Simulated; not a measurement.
**Where the states of MnV lie**

```cif
data_structure
_symmetry_space_group_name_H-M 'P 1'
_symmetry_Int_Tables_number 1
_cell_length_a 2.9000
_cell_length_b 2.9000
_cell_length_c 2.9000
_cell_angle_alpha 90.000
_cell_angle_beta 90.000
_cell_angle_gamma 90.000
_cell_volume 24.39
loop_
_atom_site_label
_atom_site_type_symbol
_atom_site_fract_x
_atom_site_fract_y
_atom_site_fract_z
_atom_site_occupancy
Mn1 Mn 0.00000 0.00000 0.00000 1
V1 V 0.50000 0.50000 0.50000 1
```

The runs use the primitive cell with vectors (2.900, 0.000, 0.000), (0.000, 2.900, 0.000), (0.000, 0.000, 2.900) Å, to which the k mesh refers.

Conventional cell: a = 2.900 Å, b = 2.900 Å, c = 2.900 Å, α = 90.00°, β = 90.00°, γ = 90.00°. Around Mn (atom 1) lie 8 V at 2.51 Å. Around V (atom 2) lie 8 Mn at 2.51 Å.

The cell comes from COD entry 1522977, which wasn't checked; take it as a given geometry.

Theory: DFT, PBE, all-electron LAPW, scalar-relativistic.

The runs use a Γ-centred 13×13×13 k mesh, Fermi–Dirac smearing of 0.08 eV, basis error target 0.25 meV/atom, spin-polarised from start moments Mn1 4, V2 1.5 μB (the moments died away, and the run ended non-magnetic).

States per eV and cell, averaged over 0.6 eV, from -5.8 to 2.4 eV, with energies (bin centres) from the Fermi level; empty bins are left out. The partial columns, the largest 4 alone, are projections on Löwdin-orthogonalised atomic shells (those that the program's projection atoms carry: the occupied ones and, for some elements, an empty d or f shell; other empty shells have no column), summed over atoms of an element. Weights on diffuse s and p shells depend on that basis and aren't pure angular character.

```csv
E (eV),total,Mn 3d,V 3d,Mn 4s,V 4s
-5.6,0.26,0.01,0.01,0.11,0.12
-5.0,0.37,0.03,0.03,0.15,0.15
-4.4,0.80,0.14,0.19,0.25,0.19
-3.8,1.66,0.58,0.59,0.27,0.20
-3.2,2.92,1.30,1.13,0.18,0.25
-2.6,1.50,0.83,0.57,0.02,0.04
-2.0,4.40,2.57,1.66,0.04,0.02
-1.4,4.37,2.45,1.49,0.12,0.13
-0.8,2.39,1.42,0.68,0.07,0.10
-0.2,1.08,0.70,0.23,0.02,0.04
0.4,1.67,0.62,0.97,0.01,0.02
1.0,6.00,2.94,2.92,0.03,0.03
1.6,3.45,1.31,1.93,0.13,0.02
2.2,3.42,0.83,2.45,0.07,0.03
```

Problem. Which of the resolved shells contributes most within 0.3 eV of the Fermi level?

Solution. Mn 3d, with 55 % of all states there; V 3d follows with 30 %.

Problem. Where is the centre of the filled Mn 3d states between -14 eV and the top of the filled states?

Solution. -1.93 eV from the Fermi level.

Timing: the run behind this (2 atoms in its input) needed 76 s of wall time on one thread (processor not recorded). The program was a development build.
